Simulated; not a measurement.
CO2 on a (110) slab of InSb (F-43m (No. 216)), 3 planes, outer planes InSb (top) and InSb (bottom), 1 a cell of 60.6 Å², relaxed and still whole (its atoms last):

```xyz
15
Lattice="9.2586 0.0000 0.0000 0.0000 6.5469 0.0000 0.0000 0.0000 22.6293" Properties=species:S:1:pos:R:3 pbc="T T T"
In    2.3147    3.2734    8.0000
In    6.9440    3.2734    8.0000
Sb    4.6293    1.6367    8.0000
Sb    0.0000    1.6367    8.0000
In    4.6339    0.4706   10.6203
In    0.0064    0.4708   10.6204
Sb    6.9491    5.3679   10.0545
Sb    2.3197    5.3703   10.0427
In    6.9497    3.2718   11.9974
In    2.3202    3.2847   12.0047
Sb    0.0034    1.9712   13.0368
Sb    4.6369    1.9713   13.0365
O     2.3225    6.9695   15.9288
C     2.3227    6.2263   15.0285
O     2.3223    5.4666   14.1347
```

Level of theory: DFT PBE+D3(BJ), scalar-relativistic, plane waves, PAW. Plane waves to 420 eV, a k mesh through Γ of 2×3×1 on the computed 15-atom cell and Gaussian smearing (0.10 eV); no spin polarisation. The cell repeats along c with a dipole correction in the vacuum.

It binds with 0.25 eV a molecule against the clean slab and the free molecule (no zero-point or thermal terms); its shortest contact is O–In 3.05 Å. Take first-order desorption with no barrier to adsorption, no reaction on the face and an assumed prefactor of 10^13 s⁻¹.

Q: How long does a molecule stay at 573 K?

A: τ = ν⁻¹·exp(E/k_BT) with k_BT = 0.0494 eV: E/k_BT = 5.1, so τ ≈ 2×10^-11 s. At about one hit a site a second (10⁻⁶ mbar) the coverage is near τ × 1 s⁻¹, so a layer needs more than atmospheric pressure.

Q: Where does its peak lie in a desorption experiment heated at 1 K/s?

A: The peak obeys E/(k_B·T_p²) = (ν/β)·exp(−E/k_BT_p). Solving gives T_p ≈ 93 K (E/k_BT_p = 31.0). An error of 0.1 eV in E moves it by about 37 K, and larger molecules have larger prefactors, which lowers it.

Q: Is this physisorption or chemisorption?

A: The tightest contact, O–In 3.05 Å, is 1.47 times the sum of covalent radii, and deformation and lateral interaction add up to 0.00 eV; under 0.01 e cross the plane between them. This is physisorption.

The clean reference is an ideal cut relaxed in this small cell. Real faces with dangling bonds reconstruct or are passivated, and a lower clean face would weaken the binding, shorten τ and lower T_p.

Wall-clock times, where recorded: PBE+D3(BJ) cell relaxation (2 atoms), 9.5 s on 4 threads; PBE+D3(BJ) single point (3 runs, 3 to 15 atoms), 3 to 15 s each on 4 threads; PBE+D3(BJ) relaxation (5 runs, 3 to 15 atoms), 48 s to 11 min each on 1 to 4 threads. They ran on Arm Neoverse V2 or Intel Xeon Platinum 8375C (Ice Lake), where recorded. Launch command of the longest: `dft run input.yaml --threads 4 --pin off --max-ram 10240MiB --backend cpu --events-out ev --progress --plain --runs-dir out`. This isn't a like-for-like benchmark. Some hosts were shared, and the program was a development build.
